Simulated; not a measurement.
Zn₂₀GaS₂₁: course of a relaxation

The calculation used DFT PBE, scalar-relativistic, plane waves, PAW. Settings: 420 eV cutoff, 2×2×2 k-mesh, Gaussian smearing of 0.01 eV, collinear spin.

What was changed: Ga on a Zn site (Wyckoff letter a), charge +0, atoms relaxed at the host's cell.

In a supercell of 42 atoms the defect feels its periodic images, and the cell reads as a metal on the mesh, so a level in the gap can't be told from a carrier in the bands.

Command:

```bash
dft run input.yaml --threads 4 --pin off --max-ram 6144MiB --backend cpu --events-out ev --progress --plain --runs-dir out
```

Input:

```yaml
crystal:
  lattice:
    - [-7.6924418836, -6.6618500884, 0.0]
    - [-9.6155523546, 3.3309250442, 0.0]
    - [-5.7693314127, -1.1103083481, -9.4492159505]
  atoms:
    - { symbol: Ga, position: [0.8571087711, 0.7142516283, 0.000102258], spin: 0.2 }
    - { symbol: Zn, position: [0.7142516283, 0.4285373426, 0.000102258] }
    - { symbol: Zn, position: [0.4285373426, 0.8571087711, 0.000102258] }
    - { symbol: Zn, position: [0.5713944854, 0.1428230569, 0.000102258] }
    - { symbol: Zn, position: [0.2856801997, 0.5713944854, 0.000102258] }
    - { symbol: Zn, position: [0.1428230569, 0.2856801997, 0.000102258] }
    - { symbol: Zn, position: [0.999965914, 0.999965914, 0.000102258] }
    - { symbol: Zn, position: [0.079396684, 0.9365395412, 0.3332385193] }
    - { symbol: Zn, position: [0.9365395412, 0.6508252555, 0.3332385193] }
    - { symbol: Zn, position: [0.6508252555, 0.079396684, 0.3332385193] }
    - { symbol: Zn, position: [0.7936823983, 0.3651109697, 0.3332385193] }
    - { symbol: Zn, position: [0.5079681126, 0.7936823983, 0.3332385193] }
    - { symbol: Zn, position: [0.3651109697, 0.5079681126, 0.3332385193] }
    - { symbol: Zn, position: [0.2222538269, 0.2222538269, 0.3332385193] }
    - { symbol: Zn, position: [0.3016749675, 0.1588178247, 0.6664036688] }
    - { symbol: Zn, position: [0.1588178247, 0.873103539, 0.6664036688] }
    - { symbol: Zn, position: [0.873103539, 0.3016749675, 0.6664036688] }
    - { symbol: Zn, position: [0.0159606818, 0.5873892533, 0.6664036688] }
    - { symbol: Zn, position: [0.7302463961, 0.0159606818, 0.6664036688] }
    - { symbol: Zn, position: [0.5873892533, 0.7302463961, 0.6664036688] }
    - { symbol: Zn, position: [0.4445321104, 0.4445321104, 0.6664036688] }
    - { symbol: S, position: [0.9404379969, 0.7975808541, 0.7501145807], spin: 0.2 }
    - { symbol: S, position: [0.7975808541, 0.5118665684, 0.7501145807] }
    - { symbol: S, position: [0.5118665684, 0.9404379969, 0.7501145807] }
    - { symbol: S, position: [0.6547237112, 0.2261522826, 0.7501145807] }
    - { symbol: S, position: [0.3690094255, 0.6547237112, 0.7501145807] }
    - { symbol: S, position: [0.2261522826, 0.3690094255, 0.7501145807] }
    - { symbol: S, position: [0.0832951398, 0.0832951398, 0.7501145807] }
    - { symbol: S, position: [0.3849958808, 0.2421387379, 0.4164409291] }
    - { symbol: S, position: [0.2421387379, 0.9564244522, 0.4164409291] }
    - { symbol: S, position: [0.9564244522, 0.3849958808, 0.4164409291] }
    - { symbol: S, position: [0.0992815951, 0.6707101665, 0.4164409291] }
    - { symbol: S, position: [0.8135673094, 0.0992815951, 0.4164409291] }
    - { symbol: S, position: [0.6707101665, 0.8135673094, 0.4164409291] }
    - { symbol: S, position: [0.5278530236, 0.5278530236, 0.4164409291] }
    - { symbol: S, position: [0.1625688424, 0.0197116996, 0.0837220442] }
    - { symbol: S, position: [0.0197116996, 0.7339974138, 0.0837220442], spin: 0.2 }
    - { symbol: S, position: [0.7339974138, 0.1625688424, 0.0837220442] }
    - { symbol: S, position: [0.8768545567, 0.4482831281, 0.0837220442], spin: 0.2 }
    - { symbol: S, position: [0.591140271, 0.8768545567, 0.0837220442], spin: 0.2 }
    - { symbol: S, position: [0.4482831281, 0.591140271, 0.0837220442] }
    - { symbol: S, position: [0.3054259853, 0.3054259853, 0.0837220442] }
  host:
    lattice:
      - [1.9231104709, 1.1103083481, 9.4492159505]
      - [-1.9231104709, 1.1103083481, 9.4492159505]
      - [0.0, -2.2206166961, 9.4492159505]
    atoms:
      - { symbol: Zn, position: [0.999965914, 0.999965914, 0.999965914] }
      - { symbol: Zn, position: [0.2222538269, 0.2222538269, 0.2222538269] }
      - { symbol: Zn, position: [0.4445321104, 0.4445321104, 0.4445321104] }
      - { symbol: S, position: [0.0832951398, 0.0832951398, 0.0832951398] }
      - { symbol: S, position: [0.5278530236, 0.5278530236, 0.5278530236] }
      - { symbol: S, position: [0.3054259853, 0.3054259853, 0.3054259853] }
basis:
  ecutwfc: 420
  xc_grid: 2
kpoints:
  mp_grid: { grid: [2, 2, 2], shift: [0.0, 0.0, 0.0] }
hamiltonian:
  xc: pbe
scf:
  occupations: { method: gaussian, width: 0.01 }
output:
  forces: true
  stress: false
  eigenvalues: true
  populations: true
  charged_corrections: { defect_position: [0.85710877, 0.71425163, 0.00010226] }
magnetization:
  spin_polarized: true
relax:
  adjacent_minimum: "off"
  f_tol: 0.025
  max_steps: 45
```

F is the free energy.

Steps:

| step | F − F(1) (eV) | largest force component (eV/Å) |
| --- | --- | --- |
| 1 | 0.0000 | 0.485 |
| 2 | -0.0740 | 0.266 |
| 3 | -0.1023 | 0.041 |
| 4 | -0.1133 | 0.044 |
| 5 | -0.1048 | 0.146 |
| 6 | -0.1141 | 0.011 |

Relaxed structure:

```cif
data_structure
_symmetry_space_group_name_H-M 'P 1'
_symmetry_Int_Tables_number 1
_cell_length_a 10.1761
_cell_length_b 10.1761
_cell_length_c 11.1268
_cell_angle_alpha 62.788
_cell_angle_beta 62.788
_cell_angle_gamma 60.000
_cell_volume 847.41
loop_
_atom_site_label
_atom_site_type_symbol
_atom_site_fract_x
_atom_site_fract_y
_atom_site_fract_z
_atom_site_occupancy
Ga1 Ga 0.85689 0.71404 0.00075 1
Zn1 Zn 0.71469 0.42554 0.99909 1
Zn2 Zn 0.42544 0.85689 0.99991 1
Zn3 Zn 0.56839 0.14640 0.99909 1
Zn4 Zn 0.28926 0.57183 0.99909 1
Zn5 Zn 0.14633 0.28258 0.99991 1
Zn6 Zn 0.99975 0.00347 0.99991 1
Zn7 Zn 0.07886 0.93600 0.33485 1
Zn8 Zn 0.93694 0.64990 0.33617 1
Zn9 Zn 0.65005 0.07935 0.33261 1
Zn10 Zn 0.79276 0.36271 0.33617 1
Zn11 Zn 0.50556 0.79409 0.33617 1
Zn12 Zn 0.36656 0.50719 0.33261 1
Zn13 Zn 0.22220 0.22370 0.33261 1
Zn14 Zn 0.30178 0.15892 0.66609 1
Zn15 Zn 0.16069 0.87521 0.66472 1
Zn16 Zn 0.87300 0.30150 0.66609 1
Zn17 Zn 0.01807 0.58510 0.66472 1
Zn18 Zn 0.72796 0.01783 0.66472 1
Zn19 Zn 0.58798 0.73014 0.66609 1
Zn20 Zn 0.44436 0.44512 0.66609 1
S1 S 0.94374 0.80088 0.74020 1
S2 S 0.79827 0.51151 0.74965 1
S3 S 0.51117 0.94008 0.75047 1
S4 S 0.65437 0.22629 0.74965 1
S5 S 0.36915 0.65541 0.74965 1
S6 S 0.22685 0.36831 0.75047 1
S7 S 0.08294 0.08400 0.75047 1
S8 S 0.38498 0.24212 0.41649 1
S9 S 0.24124 0.95864 0.41624 1
S10 S 0.95607 0.38505 0.41652 1
S11 S 0.10150 0.66958 0.41624 1
S12 S 0.81244 0.09839 0.41624 1
S13 S 0.67094 0.81321 0.41652 1
S14 S 0.52790 0.52808 0.41652 1
S15 S 0.16206 0.01921 0.08523 1
S16 S 0.02634 0.73535 0.08726 1
S17 S 0.73259 0.16120 0.08347 1
S18 S 0.87821 0.43676 0.08726 1
S19 S 0.57962 0.88348 0.08726 1
S20 S 0.45132 0.58973 0.08347 1
S21 S 0.30406 0.30846 0.08347 1
```

The run converged. It took 5.2 min on 4 threads of Intel(R) Xeon(R) 6975P-C (Granite Rapids) (shared host), peak memory 4.3 GiB.